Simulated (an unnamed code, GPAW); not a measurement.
## A script for PbS (GLLB-SC)

These are simulated results from GPAW 26.7.0, not measurements. The cell began as a database structure and was relaxed with r2SCAN+rVV10 in plane waves (unnamed code). All runs are without spin polarisation.

The symmetry is Cmcm (No. 63, orthorhombic); conventional cell a = 4.127 Å, b = 11.739 Å, c = 4.260 Å, 25.80 Å³ an atom. Around Pb lie 5 S at 2.68–2.97 Å; around S lie 5 Pb at 2.68–2.97 Å.

GLLB-SC is a model potential. Its fundamental gap is the Kohn-Sham gap plus a derivative discontinuity, which the script evaluates at the band edges among the listed k points. Its total energy isn't variational and serves nothing here.

Input script:

```python
import json
from ase import Atoms
from gpaw import GPAW, PW, FermiDirac

atoms = Atoms(['Pb', 'Pb', 'S', 'S'],
              cell=[[2.063748, -5.869276, 0.0], [2.063748, 5.869276, 0.0], [0.0, 0.0, 4.260442]],
              scaled_positions=[[0.872277, 0.127723, 0.75], [0.127723, 0.872277, 0.25], [0.64368, 0.35632, 0.75], [0.35632, 0.64368, 0.25]],
              pbc=True)
calc = GPAW(mode=PW(400), xc='GLLBSC', kpts={'size': (4, 4, 4), 'gamma': True},
            occupations=FermiDirac(0.02), maxiter=100, legacy_gpaw=True, txt='gpaw.txt')
atoms.calc = calc
res = {'energy': atoms.get_potential_energy(force_consistent=True)}
res['electrons'] = calc.get_number_of_electrons()
res['k'] = calc.get_ibz_k_points().tolist()
res['levels'] = [calc.get_eigenvalues(kpt=i).tolist() for i in range(len(res['k']))]
points = [[0.0, 0.0, 0.0], [-0.5, 0.5, 0.0], [-0.280909, 0.719091, 0.0], [0.280909, 0.280909, 0.0], [0.0, 0.0, 0.5], [0.280909, 0.280909, 0.5], [-0.280909, 0.719091, 0.5], [-0.5, 0.5, 0.5], [0.0, 0.5, 0.0], [-0.5, -0.5, 0.36849], [0.453125, 0.453125, 0.0], [-0.5, 0.5, 0.35]]
bands = calc.fixed_density(kpts=points, symmetry='off', nbands=round(res['electrons']) // 2 + 6, convergence={'bands': -2}, txt='bands.txt')
res['points'] = [bands.get_eigenvalues(kpt=i).tolist() for i in range(len(points))]
homo, lumo = bands.get_homo_lumo()
potential = calc.hamiltonian.xc.response.calculate_discontinuity_potential(homo, lumo)
res['discontinuity'] = bands.hamiltonian.xc.response.calculate_discontinuity(potential)
json.dump(res, open('results.json', 'w'))
print('free energy (eV):', round(res['energy'], 5))
```

Command: `python run.py`.

The log gpaw.txt, trimmed of paths, versions and times, then the last line on the terminal. An iter line gives the energy in eV and the logarithms of the changes of orbitals (plane waves alone) and density (c: converged):

```
___ ___ ___ _ _ _
 |   |   |_  | | | |

 | | | | | . | | | |

 |__ |  _|___|_____|  26.7.0
 |___|_|

Input parameters:
  kpts: {gamma: True,
         size: (4, 4, 4)}
  maxiter: 100
  mode: {ecut: 400.0,
         name: pw}
  occupations: {fixmagmom: False,
                name: fermi-dirac,
                width: 0.02}
  xc: GLLBSC

System changes: positions, numbers, cell, pbc, initial_charges, initial_magmoms

Initialize ...

species:
  Pb:
    name:    Lead
    Z:       82.0
    valence: 14
    core:    68
    charge:  0.0  # [|e|]
    compensation charges:
      type: gauss
      rc: 0.38  # [Å]
      lmax: 2
    cutoffs:
      filter: 2.36  # [Å]
      core: 2.43  # [Å]
    projectors
    | kind |    occ | energy [eV] | rcut [Å] |

    |------|--------|-------------|----------|

    |   6s |  2.000 |     -13.011 |    1.259 |

    |   6p |  2.000 |      -4.841 |    1.275 |

    |   5d | 10.000 |     -22.546 |    1.217 |

    |    s |        |      14.200 |    1.259 |

    |    p |        |      22.370 |    1.275 |

    |    d |        |       4.665 |    1.217 |

    Using partial waves for Pb as LCAO basis

  S:
    name:    Sulfur
    Z:       16.0
    valence: 6
    core:    10
    charge:  0.0  # [|e|]
    compensation charges:
      type: gauss
      rc: 0.24  # [Å]
      lmax: 2
    cutoffs:
      filter: 1.77  # [Å]
      core: 1.66  # [Å]
    projectors
    | kind |    occ | energy [eV] | rcut [Å] |

    |------|--------|-------------|----------|

    |   3s |  2.000 |     -20.260 |    0.974 |

    |   3p |  4.000 |     -10.120 |    0.979 |

    |    s |        |       6.952 |    0.974 |

    |    p |        |      17.091 |    0.979 |

    |    d |        |       0.000 |    0.900 |

    Using partial waves for S as LCAO basis

Reference energy: -1155933.580758  # eV

Spin-paired calculation

Convergence criteria:
 Maximum [total energy] change in last 3 cyles: 0.0005 eV / valence electron
 Maximum integral of absolute [dens]ity change: 0.0001 electrons / valence electron
 Maximum integral of absolute [eigenst]ate change: 4e-08 eV^2 / valence electron
 Maximum number of scf [iter]ations: 100
 (Square brackets indicate name in SCF output, whereas a 'c' in
 the SCF output indicates the quantity has converged.)

Symmetries present (total): 4

  ( 1  0  0)  ( 0  1  0)  ( 0 -1  0)  (-1  0  0)
  ( 0  1  0)  ( 1  0  0)  (-1  0  0)  ( 0 -1  0)
  ( 0  0  1)  ( 0  0 -1)  ( 0  0  1)  ( 0  0 -1)

64 k-points: 4 x 4 x 4 Monkhorst-Pack grid + [1/8,1/8,1/8]
24 k-points in the irreducible part of the Brillouin zone
       k-points in crystal coordinates                weights
   0:     0.00000000    0.00000000    0.00000000          1/64
   1:     0.00000000    0.00000000    0.25000000          2/64
   2:     0.00000000    0.00000000    0.50000000          1/64
   3:     0.25000000   -0.25000000   -0.25000000          2/64
   4:     0.25000000   -0.25000000    0.00000000          2/64
   5:     0.25000000   -0.25000000    0.25000000          2/64
   6:     0.25000000   -0.25000000    0.50000000          2/64
   7:     0.25000000    0.00000000   -0.25000000          4/64
   8:     0.25000000    0.00000000    0.00000000          4/64
   9:     0.25000000    0.00000000    0.25000000          4/64
          ...
  23:     0.50000000    0.50000000    0.50000000          1/64

Wave functions: Plane wave expansion
  Cutoff energy: 400.000 eV
  Number of coefficients (min, max): 1863, 1904
  Pulay-stress correction: 0.000000 eV/Ang^3 (de/decut=0.000000)
  Using FFTW library
  ScaLapack parameters: grid=1x1, blocksize=None
  Wavefunction extrapolation:
    Improved wavefunction reuse through dual PAW basis

Occupation numbers: Fermi-Dirac:
  width: 0.0200  # eV

Eigensolver
   Davidson(niter=2)

Densities:
  Coarse grid: 30*30*20 grid
  Fine grid: 60*60*40 grid
  Total Charge: 0.000000

Density mixing:
  Method: separate
  Backend: msr1
  Linear mixing parameter: 0.05
  old densities: 10
  Width of damping distribution: 1.1
  Damping of long wavelength oscillations: 20

Hamiltonian:
  XC and Coulomb potentials evaluated on a 60*60*40 grid
  Using the GLLBSC Exchange-Correlation functional
  External potential:
    NoExternalPotential

XC parameters: GLLBSC functional being used consists of
  -----------------------------------------------------------------------
  | Weight | Module     | Description                                   |

  -----------------------------------------------------------------------
  |  1.000 | SCREENING  | GGA_X_PBE_SOL with 2 nearest neighbor stencil |

  |  1.000 | RESPONSE   | eps=0.0500 eV                                 |

  |  1.000 | XC         | GGA_C_PBE_SOL with 2 nearest neighbor stencil |

  -----------------------------------------------------------------------

Total number of cores used: 1

Number of atoms: 4
Number of atomic orbitals: 26
Number of bands in calculation: 26
Number of valence electrons: 40
Bands to converge: occupied

... initialized

Initializing position-dependent things.

Density initialized from atomic densities
Creating initial wave functions:
  26 bands from LCAO basis set
Positions:
   0 Pb     2.063748   -4.369993    3.195331    ( 0.0000,  0.0000,  0.0000)
   1 Pb     2.063748    4.369993    1.065111    ( 0.0000,  0.0000,  0.0000)
   2 S      2.063748   -1.686595    3.195331    ( 0.0000,  0.0000,  0.0000)
   3 S      2.063748    1.686595    1.065111    ( 0.0000,  0.0000,  0.0000)

Unit cell:
           periodic     x           y           z      points  spacing
  1. axis:    yes    2.063748   -5.869276    0.000000    30     0.1298
  2. axis:    yes    2.063748    5.869276    0.000000    30     0.1298
  3. axis:    yes    0.000000    0.000000    4.260442    20     0.2130

  Lengths:   6.221532   6.221532   4.260442
  Angles:   90.000000  90.000000 141.254730

Effective grid spacing dv^(1/3) = 0.1790

iter:   1   -22.428999
iter:   2   -21.240582   -0.76  -1.08
iter:   3   -19.743964   -1.50  -1.12
iter:   4   -19.214511   -1.85  -1.48
iter:   5   -19.409731   -1.99  -1.62
iter:   6   -18.978995   -2.66  -1.65
iter:   7   -18.945812   -3.21  -2.38
iter:   8   -18.946475   -3.77  -2.30
iter:   9   -18.936983c  -4.17  -2.53
iter:  10   -18.937945c  -3.99  -2.74
iter:  11   -18.937090c  -5.37  -3.76
iter:  12   -18.926153c  -5.95  -3.62
iter:  13   -18.933891c  -6.52  -3.46
iter:  14   -18.934336c  -7.24  -5.04c
iter:  15   -18.934148c  -8.13c -4.96c

Converged after 15 iterations.

Energy contributions relative to reference atoms: (reference = -1155933.580758)

Kinetic:        +79.306704
Potential:      -75.219649
External:        +0.000000
XC:             -23.140153
Entropy (-ST):   -0.000000
Local:           +0.118949
SIC:             +0.000000
--------------------------
Free energy:    -18.934148
Extrapolated:   -18.934148

GLLBSC response reference energy: 4.57568 eV (from HOMO)

Showing only first 2 kpts
 Kpt  Band  Eigenvalues  Occupancy
  0    18      3.08347    2.00000
  0    19      4.06377    2.00000
  0    20      9.57700    0.00000
  0    21      9.59619    0.00000

  1    18      3.84445    2.00000
  1    19      3.85125    2.00000
  1    20      8.25516    0.00000
  1    21      8.48525    0.00000

Fermi level: 5.23050

Gap: 1.639 eV
Transition (v -> c):
  (s=0, k=2, n=19, [0.00, 0.00, 0.50]) -> (s=0, k=21, n=20, [0.50, 0.50, 0.00])
Direct/indirect transitions are different
Direct gap: 2.102 eV
Transition at: (s=0, k=21, n=19, [0.50, 0.50, 0.00])

free energy (eV): -18.93415
```

The gap in the log is over the mesh alone; results.json adds the listed points. GLLB-SC gives a gap of 2.10 eV (1.472 eV Kohn-Sham over the listed points plus 0.624 eV discontinuity). On the same cell, plane-wave PBE (unnamed code, 6×6×6 k points and the special points) gives a gap of 1.09 eV and r2SCAN a gap of 1.36 eV; on shared hosts these took about 10 and 25 core-seconds on the 4-atom cell. Spin-orbit coupling, left out in all these runs, can cut or reorder the gap by tenths of an eV, up to about 1 eV with Pb or Bi.

Spin-orbit coupling is left out; in compounds of Pb, Bi, Tl or Hg it can lower a gap by up to about 1 eV, split its edges or invert the bands.
